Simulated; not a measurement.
# TaSe2 (P-3m1): a series of runs

The runs below take TaSe2 through single point, equation of state, with LDA.

Everything below comes from runs of the program. Logs are shortened: lines on timing, memory, paths and dates and some standing lists are left out, and cuts for length are marked.

## Step 1: The crystal as given

The structure is trigonal, space group P-3m1 (No. 164). Conventional cell: a = 3.510 Å, b = 3.510 Å, c = 6.600 Å, α = 90.00°, β = 90.00°, γ = 120.00°. Around Ta (site symmetry -3m) lie 6 Se at 2.60 Å. Se (site symmetry 3m) is surrounded by 3 Ta at 2.60 Å.

The cell is a database's computed one.

## Step 2: Single point, LDA, 22.06 Å³/atom (volume scaled by 0.94)

Input file input.yaml:

```yaml
crystal:
  lattice:
    - [3.4381980296, 0.0, 0.0]
    - [-1.7190990148, 2.9775668369, 0.0]
    - [0.0, 0.0, 6.4648753566]
  atoms:
    - { symbol: Ta, position: [0.0, 0.0, 0.0] }
    - { symbol: Se, position: [0.3333333333, 0.6666666667, 0.24660727] }
    - { symbol: Se, position: [0.6666666667, 0.3333333333, 0.75339273] }
kpoints:
  mp_grid: { grid: [9, 9, 4] }
scf:
  occupations: { method: fermi_dirac, width: 0.05 }
hamiltonian:
  xc: lda
  pseudopotentials: { kind: all_electron, lapw: { basis_error: 0.002 } }
output:
  forces: true
  stress: true
  eigenvalues: true
```

Potentials or basis: all-electron LAPW, scalar-relativistic.

Started as:

```sh
$ dft run input.yaml --threads 2 --pin off --max-ram 8192MiB --backend cpu --events-out ev --progress --plain --runs-dir out
```

The program printed:

```text
Warning: RAYON_NUM_THREADS=2 ignored (pool sized by the plan → 2); use --threads N
LAPW: plane waves up to 8.672 Å⁻¹, error target 2.0e-3 eV per atom; small_component_spin mean_spin; Se in spheres of 1.205 Å, 24 of its electrons in bands, Dirac shells []; Ta in spheres of 1.341 Å, 43 of its electrons in bands, Dirac shells [] (how accurate: hamiltonian.pseudopotentials.lapw.basis_error, Limitations)
Engine: dft, aarch64-unknown-linux-gnu
Pseudopotentials: kind: all_electron
Pseudopotential: Ta, LAPW, valence charge 43, lapw/all_electron/scalar/gaussian/Ta, Koelling and Harmon's equation, gaussian nucleus
Pseudopotential: Se, LAPW, valence charge 24, lapw/all_electron/scalar/gaussian/Se, Koelling and Harmon's equation, gaussian nucleus
Functional definition: SPW92
  exchange = slater_x
  correlation = pw_c
Crystal: 3 atoms, lattice volume = 66.184 Å³
Basis set: ecut = 286.5136211228579 eV, 737 PW (Γ), exchange–correlation at level 2
Bands: 55, of which v1, the nominal top of the filled ones, is band 46 counted from 1 (45 counted from 0)
Symmetry: 12 space group operations
Space group: P-3m1 (ITA 164), of the structure as read, at distance tolerance 4.0e-5 Å
k-points: 43 of 324
Non-local potential: Ta, projectors of the file, none
Non-local potential: Se, projectors of the file, none
Initial density: superposition of atomic densities (chi_scale 0.1, normalization cell, long waves kept (reshape's long-wave potential 0.35 eV rms))
Initial wavefunctions: plane waves of lowest kinetic energy (no species holds an atomic orbital)
Functional: x = slater, c = lda
iter 1 solved again at ethr=8.60e-4 eV; its pass at ethr=1.00e-1 eV (dr2=7.83e-1 eV) is discarded
SCF iter   1: F=—  HF=-556402.301733 eV  |F-HF|=—  |Δ(HF+E_count)|=         —  Δρ=3.01e-2  dr2=7.84e-1  ethr=8.60e-4  ⟨swp⟩=2.1  Hψ=14507  notcnv=0
preconditioner: auto → LDOS  [metal: Δε(μ)=0.023 eV  Ē_g=17.702 eV  σ=0.050 eV  W_gap=0.11  n_scr=34 (ndim 8)  ℏωp=25.4 eV  f_vac=0.186  D(μ)=1.92/eV (n_scr^D=10)  β→1.0]
SCF iter   2: F=—  HF=-556402.073177 eV  |F-HF|=—  |Δ(HF+E_count)|=   2.29e-1  Δρ=1.28e-2  dr2=1.63e-1  ethr=8.60e-4  ⟨swp⟩=3.0  Hψ=7590  notcnv=0
SCF iter   3: F=—  HF=-556402.001370 eV  |F-HF|=—  |Δ(HF+E_count)|=   7.18e-2  Δρ=4.39e-3  dr2=1.69e-2  ethr=1.79e-4  ⟨swp⟩=2.6  Hψ=7390  notcnv=0
SCF iter   4: F=—  HF=-556401.959492 eV  |F-HF|=—  |Δ(HF+E_count)|=   4.19e-2  Δρ=2.36e-3  dr2=4.69e-3  ethr=1.85e-5  ⟨swp⟩=2.0  Hψ=6961  notcnv=0
iter 5 solved again at ethr=2.41e-7 eV; its pass at ethr=5.15e-6 eV (dr2=2.20e-4 eV) is discarded
SCF iter   5: F=—  HF=-556401.957172 eV  |F-HF|=—  |Δ(HF+E_count)|=   2.32e-3  Δρ=5.97e-4  dr2=2.20e-4  ethr=2.41e-7  ⟨swp⟩=2.0  Hψ=11772  notcnv=0
SCF iter   6: F=—  HF=-556401.957110 eV  |F-HF|=—  |Δ(HF+E_count)|=   6.18e-5  Δρ=1.50e-4  dr2=1.30e-5  ethr=2.41e-7  ⟨swp⟩=2.0  Hψ=6961  notcnv=0
SCF iter   7: F=—  HF=-556401.957108 eV  |F-HF|=—  |Δ(HF+E_count)|=   2.21e-6  Δρ=3.58e-5  dr2=7.48e-7  ethr=1.43e-8  ⟨swp⟩=2.0  Hψ=6961  notcnv=0
SCF iter   8: F=-556401.957107 eV  HF=-556401.957107 eV  |F-HF|=1.43e-8  |Δ(HF+E_count)|=   1.19e-6  Δρ=9.54e-6  dr2=4.56e-8  ethr=8.22e-10  ⟨swp⟩=2.0  Hψ=6961  notcnv=0
SCF 1 converged in 8 iterations: F = -556401.957107 eV  dr2 = 4.56e-8
SCF converged after 8 iterations
Free energy (F): -556401.957107 eV
Harris-Foulkes:  -556401.957107 eV  (|F-HF|=1.43e-8)
Internal energy: -556401.940937 eV  (E = F + TS)
E sigma→0 (E₀):  -556401.949022 eV
Entropy (-TS):   -0.016170 eV (-5.390 meV/atom)
Fermi energy:    13.460515 eV
--- Per-component energies (eV) ---
  E_band       = -7603.185784
  E_kinetic    = 608697.556795
  E_xc         = -12990.738764
  E_electrostatic = -1152108.758968  (all electrons and nuclei)
  E_smearing   = -0.016170  (= −TS)
  E_closure    = 0.000000  (closes the sum)
  E_atoms      = -556380.452099  (free atoms, spherical and without spin; not in F)
  Σ components = -556401.957107   (vs F -556401.957107, Δ=0.00e0)
  Basis errors (estimates in eV, not in F): energy 8.7e-4 per atom: plane waves 7.2e-4 (4.2e-4 summed), levels above the bands 5.6e-82, relativity 9.6e-9, radial functions 1.5e-4, core shells 1.1e-7; eigenvalues (radial functions only) 2.2e-6; not estimated: angular momenta, meshes, grids; target (lapw.basis_error) 2.0e-3; muffin-tin radii Se 1.205 Å, Ta 1.341 Å
--- Forces (eV/Å), atoms counted from 1 ---
  atom   1  Ta     0.00000000    -0.00000000     0.00000000
  atom   2  Se     0.00000000     0.00000000     0.74675216
  atom   3  Se     0.00000000    -0.00000000    -0.74675216
  max |Σ_I F_I| component: 1.16e-18 eV/Å
--- Stress (GPa, compression-positive) ---
        0.472596      -0.000000       0.000000
       -0.000000       0.472596       0.000000
        0.000000       0.000000       3.652112
  P = ⅓ Tr σ = 1.5324 GPa (15.324 kbar)
--- Band table (eV; the first three rows and the last of 43) ---
  k-point 0: bands = ["-381.6033", "-381.6033", "-381.5697", "-203.6936", "-203.6936", "-203.6627", "-203.6594", "-203.6594", "-193.6705", "-193.6705", "-133.7138", "-133.7138", "-133.7138", "-133.7138", "-133.6982", "-133.6982", "-55.1081", "-34.4828", "-34.4828", "-34.4820", "-34.4820", "-34.4699", "-34.4699", "-34.4695", "-34.4695", "-34.4626", "-34.4621", "-21.6083", "-21.5977", "-21.5977", "-7.0160", "-6.9924", "-6.9702", "-6.9702", "-6.9557", "-6.9494", "-6.9494", "-1.5615", "-0.0056", "6.8059", "10.0800", "10.0800", "12.2065", "13.3229", "13.4695", "13.4695", "13.5871", "13.5871", "17.6509", "17.6509", "18.0048", "18.7508", "22.7835", "22.7835", "24.0280"]
  k-point 1: bands = ["-381.6033", "-381.6033", "-381.5697", "-203.6936", "-203.6936", "-203.6627", "-203.6594", "-203.6594", "-193.6705", "-193.6705", "-133.7138", "-133.7138", "-133.7138", "-133.7138", "-133.6982", "-133.6982", "-55.1081", "-34.4828", "-34.4828", "-34.4820", "-34.4820", "-34.4699", "-34.4699", "-34.4695", "-34.4695", "-34.4625", "-34.4622", "-21.6084", "-21.5977", "-21.5977", "-7.0160", "-6.9924", "-6.9702", "-6.9702", "-6.9557", "-6.9494", "-6.9494", "-1.4794", "-0.1528", "7.2072", "10.0899", "10.0899", "11.0444", "13.4169", "13.4169", "13.5814", "13.5814", "13.9846", "17.7821", "17.7821", "18.5943", "18.9964", "22.8333", "22.8644", "22.8644"]
  k-point 2: bands = ["-381.6033", "-381.6033", "-381.5697", "-203.6936", "-203.6936", "-203.6627", "-203.6594", "-203.6594", "-193.6705", "-193.6705", "-133.7138", "-133.7138", "-133.7138", "-133.7138", "-133.6982", "-133.6982", "-55.1081", "-34.4828", "-34.4828", "-34.4819", "-34.4819", "-34.4698", "-34.4698", "-34.4695", "-34.4695", "-34.4624", "-34.4623", "-21.6084", "-21.5977", "-21.5977", "-7.0160", "-6.9924", "-6.9702", "-6.9702", "-6.9557", "-6.9494", "-6.9494", "-1.3781", "-0.3162", "7.7685", "10.0873", "10.1000", "10.1000", "13.3660", "13.3660", "13.5753", "13.5753", "14.2715", "17.9177", "17.9177", "18.9208", "19.8815", "21.7954", "22.9231", "22.9231"]
  k-point 42: bands = ["-381.6033", "-381.6033", "-381.5697", "-203.6936", "-203.6936", "-203.6627", "-203.6594", "-203.6594", "-193.6705", "-193.6705", "-133.7138", "-133.7138", "-133.7138", "-133.7138", "-133.6982", "-133.6982", "-55.0982", "-34.4824", "-34.4812", "-34.4812", "-34.4804", "-34.4700", "-34.4700", "-34.4696", "-34.4695", "-34.4609", "-34.4609", "-21.7566", "-21.7566", "-21.5506", "-7.0079", "-6.9995", "-6.9695", "-6.9695", "-6.9542", "-6.9542", "-6.9477", "0.4613", "0.4613", "8.1868", "8.3039", "8.3039", "9.8701", "10.1671", "10.1671", "14.7395", "14.7395", "14.7742", "18.2410", "18.2410", "20.6463", "20.7552", "20.9684", "20.9684", "24.6502"]
```

Run time: 19 s. Hardware: 2 threads of Arm Neoverse V2, shared host; peak memory 0.51 GiB.

Results:

* Free energy: -556401.9571 eV
* Pressure: 1.5 GPa
* Largest force: 0.747 eV/Å
* Band gap on the k mesh: none (metal or under the smearing width)

## Step 3: Single point, LDA, 22.53 Å³/atom (volume scaled by 0.96)

input.yaml: that of step 2 with these lines changed.

```diff
@@ -2,5 +2,5 @@
   lattice:
-    - [3.4381980296, 0.0, 0.0]
-    - [-1.7190990148, 2.9775668369, 0.0]
-    - [0.0, 0.0, 6.4648753566]
+    - [3.4624114895, 0.0, 0.0]
+    - [-1.7312057448, 2.9985363083, 0.0]
+    - [0.0, 0.0, 6.5104041478]
   atoms:
```

Potentials or basis: all-electron LAPW, scalar-relativistic.

Started as:

```sh
$ dft run input.yaml --threads 2 --pin off --max-ram 8192MiB --backend cpu --events-out ev --progress --plain --runs-dir out
```

It took 19 s on 2 threads of Arm Neoverse V2, shared host; peak memory 0.5 GiB.

The run converged. Its results:

- Free energy: -556401.9598 eV
- Pressure: -0.9 GPa
- Largest force: 0.407 eV/Å
- Band gap on the k mesh: none (metal or under the smearing width)

## Step 4: Single point, LDA, 23.00 Å³/atom (volume scaled by 0.98)

input.yaml: that of step 3 with these lines changed.

```diff
@@ -2,5 +2,5 @@
   lattice:
-    - [3.4624114895, 0.0, 0.0]
-    - [-1.7312057448, 2.9985363083, 0.0]
-    - [0.0, 0.0, 6.5104041478]
+    - [3.486290944, 0.0, 0.0]
+    - [-1.7431454721, 3.0192165225, 0.0]
+    - [0.0, 0.0, 6.5553049057]
   atoms:
```

Started as:

```sh
$ dft run input.yaml --threads 2 --pin off --max-ram 8192MiB --backend cpu --events-out ev --progress --plain --runs-dir out
```

Wall time 19 s (2 threads of Arm Neoverse V2, shared host); peak memory 0.5 GiB.

The run converged. Its results:

```yaml
Free_energy: -556401.9424 eV
Pressure: -3.0 GPa
Largest_force: 0.093 eV/Å
Band_gap_on_the_k_mesh: none (metal or under the smearing width)
```

## Step 5: Single point, LDA, 23.47 Å³/atom

input.yaml: that of step 4 with these lines changed.

```diff
@@ -2,5 +2,5 @@
   lattice:
-    - [3.486290944, 0.0, 0.0]
-    - [-1.7431454721, 3.0192165225, 0.0]
-    - [0.0, 0.0, 6.5553049057]
+    - [3.5098476785, 0.0, 0.0]
+    - [-1.7549238393, 3.039617253, 0.0]
+    - [0.0, 0.0, 6.59959885]
   atoms:
```

Started as:

```sh
$ dft run input.yaml --threads 2 --pin off --max-ram 8192MiB --backend cpu --events-out ev --progress --plain --runs-dir out
```

Run time: 19 s. Hardware: 2 threads of Arm Neoverse V2, shared host; peak memory 0.5 GiB.

The run converged. Its results:

- Free energy: -556401.9071 eV
- Pressure: -5.0 GPa
- Largest force: 0.197 eV/Å
- Band gap on the k mesh: none (metal or under the smearing width)

## Step 6: Single point, LDA, 23.94 Å³/atom (volume scaled by 1.02)

input.yaml: that of step 5 with these lines changed.

```diff
@@ -2,5 +2,5 @@
   lattice:
-    - [3.5098476785, 0.0, 0.0]
-    - [-1.7549238393, 3.039617253, 0.0]
-    - [0.0, 0.0, 6.59959885]
+    - [3.5330923803, 0.0, 0.0]
+    - [-1.7665461902, 3.0597477552, 0.0]
+    - [0.0, 0.0, 6.6433060764]
   atoms:
```

Potentials or basis: all-electron LAPW, scalar-relativistic.

Started as:

```sh
$ dft run input.yaml --threads 2 --pin off --max-ram 8192MiB --backend cpu --events-out ev --progress --plain --runs-dir out
```

It took 20 s on 2 threads of Arm Neoverse V2, shared host; peak memory 0.49 GiB.

The run converged. Its results:

```yaml
Free_energy: -556401.8559 eV
Pressure: -6.7 GPa
Largest_force: 0.467 eV/Å
Band_gap_on_the_k_mesh: none (metal or under the smearing width)
```

## Step 7: Single point, LDA, 24.41 Å³/atom (volume scaled by 1.04)

input.yaml: that of step 6 with these lines changed.

```diff
@@ -2,5 +2,5 @@
   lattice:
-    - [3.5330923803, 0.0, 0.0]
-    - [-1.7665461902, 3.0597477552, 0.0]
-    - [0.0, 0.0, 6.6433060764]
+    - [3.5560351814, 0.0, 0.0]
+    - [-1.7780175908, 3.0796168039, 0.0]
+    - [0.0, 0.0, 6.6864456363]
   atoms:
```

Started as:

```sh
$ dft run input.yaml --threads 2 --pin off --max-ram 8192MiB --backend cpu --events-out ev --progress --plain --runs-dir out
```

Run time: 18 s. Hardware: 2 threads of Arm Neoverse V2, shared host; peak memory 0.47 GiB.

The run converged. Its results:

```yaml
Free_energy: -556401.7900 eV
Pressure: -8.3 GPa
Largest_force: 0.716 eV/Å
Band_gap_on_the_k_mesh: none (metal or under the smearing width)
```

## Step 8: Single point, LDA, 24.88 Å³/atom (volume scaled by 1.06)

input.yaml: that of step 7 with these lines changed.

```diff
@@ -2,5 +2,5 @@
   lattice:
-    - [3.5560351814, 0.0, 0.0]
-    - [-1.7780175908, 3.0796168039, 0.0]
-    - [0.0, 0.0, 6.6864456363]
+    - [3.5786856977, 0.0, 0.0]
+    - [-1.7893428489, 3.0992327264, 0.0]
+    - [0.0, 0.0, 6.7290356103]
   atoms:
```

Started as:

```sh
$ dft run input.yaml --threads 2 --pin off --max-ram 8192MiB --backend cpu --events-out ev --progress --plain --runs-dir out
```

It took 19 s on 2 threads of Arm Neoverse V2, shared host; peak memory 0.47 GiB.

The run converged. Its results:

```yaml
Free_energy: -556401.7112 eV
Pressure: -9.6 GPa
Largest_force: 0.946 eV/Å
Band_gap_on_the_k_mesh: none (metal or under the smearing width)
```

## Step 9: Equation of state, LDA

Potentials or basis: all-electron LAPW, scalar-relativistic.

This step only gathers the single runs of the series.

What came out:

```
Equilibrium volume                        : 22.35 Å³/atom
Bulk modulus at fixed shape and positions : 112 GPa
Pressure derivative of the bulk modulus   : 4.1
```

Energy against volume, from the lowest point:
| volume (Å³/atom) | energy (meV/atom) |
| --- | --- |
| 22.061 | 0.88 |
| 22.531 | 0.00 |
| 23.000 | 5.79 |
| 23.469 | 17.56 |
| 23.939 | 34.61 |
| 24.408 | 56.58 |
| 24.878 | 82.86 |

Caveat: the cell was scaled at fixed shape and fractional positions, which overstates the stiffness of a crystal with free parameters, most of all of layers and chains. The run has no spin-orbit coupling, so splittings on Ta are missing.
